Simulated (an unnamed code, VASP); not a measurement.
One calculation of CsI, two programs

```
Cs I
1.0
     0.00000    3.81880    3.81880
     3.81880    0.00000    3.81880
     3.81880    3.81880    0.00000
Cs I
1 1
Direct
  0.00000 0.00000 0.00000
  0.50000 0.50000 0.50000
```

The cell comes from a database or a generator and needn't be the stable form of this composition.

Alike in both runs: functional PBEsol; k mesh 6 × 6 × 6; occupations gaussian, width 0.02 eV; no spin polarisation.

The unnamed code relaxed the structure, and its values are those at the end. VASP's run is a single point on that final structure, the one shown.

|  | VASP | unnamed code |
| --- | --- | --- |
| version | VASP 6.6.1 | unnamed code |
| potentials or method | VASP PAW PBE potentials, release 64 (Cs_sv, I) | scalar-relativistic, plane waves, PAW |
| plane-wave cutoff (eV) | 520 | 420 |
| valence electrons in the cell | 16 | 26 |

The unnamed code gave:

| Property | Result |
| --- | --- |
| gap on the k mesh at the Fermi level (eV) | 3.91 |
| least direct gap on the mesh (eV) | 3.91 |
| pressure (GPa) | 0.0 |

Task: What did VASP give for the same quantities?

Result: gap on the k mesh at the Fermi level (eV): 3.90; least direct gap on the mesh (eV): 3.90; pressure (GPa): 0.0.

The two sets of potentials don't hold the same shells in valence.

Caveats: the PAW data sets were made with another functional, which shifts forces and pressure a little (VASP); spin-orbit coupling is left out, which moves the levels of the heavy elements. A k mesh can miss the band edges. PBEsol gaps usually lie below the measured ones, often by a third to a half.

Cost of the runs:

- unnamed code: 6.2 s of wall time on 2 threads (processor not recorded), started by `dft run input.yaml --threads 2 --pin off --max-ram 5120MiB --backend cpu --events-out ev --progress --plain --runs-dir out`.

Each time is that of a single run on a shared host, so it is rough. The unnamed code's time covers its whole relaxation, of 5 steps. The unnamed code was a development build. These times show the scale of the cost.
